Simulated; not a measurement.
A (100) slab of WO2 (P4_2/mnm (No. 136)), 18 planes, outer planes W (top) and O (bottom), with 18 atoms (W6O12) in a surface cell of A = 13.229 Å², as cut from the bulk:

```
CELL_PARAMETERS angstrom
2.66971 0.00000 0.00000
0.00000 4.95516 0.00000
0.00000 0.00000 28.77693
ATOMIC_POSITIONS crystal
O 0.50000 0.78032 0.26063
O 0.00000 0.28032 0.27107
W 0.50000 0.50000 0.30889
O 0.00000 0.71968 0.34672
O 0.50000 0.21968 0.35716
W 0.00000 0.00000 0.39499
O 0.50000 0.78032 0.43282
O 0.00000 0.28032 0.44326
W 0.50000 0.50000 0.48109
O 0.00000 0.71968 0.51891
O 0.50000 0.21968 0.52935
W 0.00000 0.00000 0.56718
O 0.50000 0.78032 0.60501
O 0.00000 0.28032 0.61545
W 0.50000 0.50000 0.65328
O 0.00000 0.71968 0.69111
O 0.50000 0.21968 0.70155
W 0.00000 0.00000 0.73937
```

Computed with DFT PBEsol, scalar-relativistic, plane waves, PAW. Settings: cutoff 420 eV, Γ-centred mesh 13×7×1 on the computed 18-atom cell, Gaussian smearing of 0.10 eV; no spin polarisation. A dipole correction removes the field between periodic images along c.

Against the same 18 atoms in the bulk, the slab as cut lies 7.987 eV higher and the relaxed slab 5.369 eV higher.

(1) Work out the surface energy before and after relaxation.

(2) What is the ideal work of this cut, per area?

Spin polarisation was left out, and a magnetic state may lie lower.

## Answers

(1) The slab has two faces, so γ = (E_slab − N·E_bulk)/(2A), the mean of both. As cut: 7.987/(2 × 13.229) = 0.3019 eV/Å², and 1 eV/Å² = 16.02 J/m², so γ = 4.84 J/m². Relaxed: 5.369/(2 × 13.229) = 0.2029 eV/Å² = 3.25 J/m². Relaxation recovers 33 % of the cost of cutting.

(2) Griffith's ideal work is 2γ: 9.67 J/m² if the new faces stay rigid, 6.50 J/m² if they relax. Other cuts parallel to this plane can cost less. One thickness was run, 18 planes, so γ can still shift with it.

Both energies belong to a costly way of opening the (100) plane. The cut passes between a W plane and the adjoining pair of O planes, so the top W loses half its oxygen neighbours, while the opposite face keeps the whole pair. Parting the two O planes instead would break fewer W–O bonds and leave equivalent, nonpolar faces. Here the stacking is polar, and, counted from the formal ions, electrons must move from the O-rich face to the W-rich one; the d electrons of metallic WO2 can supply them.

The large relaxation gain fits such strongly undercoordinated faces. Probably the exposed W sinks towards the oxygen below it and the outermost O, left with a single W neighbour, forms a shorter, multiple-bonded tungstyl group, but the energies alone can't divide the gain between the faces.

WO2 is known to prefer a monoclinic distortion of rutile with paired W atoms along the chains. The single repeat along that direction rules out this pairing, so the values describe cleavage of the undistorted parent structure, not of the ground-state crystal.

Wall time of the runs, where recorded: PBEsol cell relaxation (6 atoms), 6.4 s on 4 threads of AMD EPYC 9R45 (Zen 5); PBEsol single point (2 runs, 6 to 18 atoms), 4.4 s to 1.8 min each on 2 threads of Arm Neoverse V1; PBEsol relaxation (18 atoms), 12 min on 2 threads of Arm Neoverse V1. Launch command of the longest: `dft run input.yaml --threads 2 --pin off --max-ram 5120MiB --backend cpu --events-out ev --progress --plain --runs-dir out`. The times give a sense of scale, and aren't a controlled comparison. The hosts were shared, so the times are rough. The program was a development build.
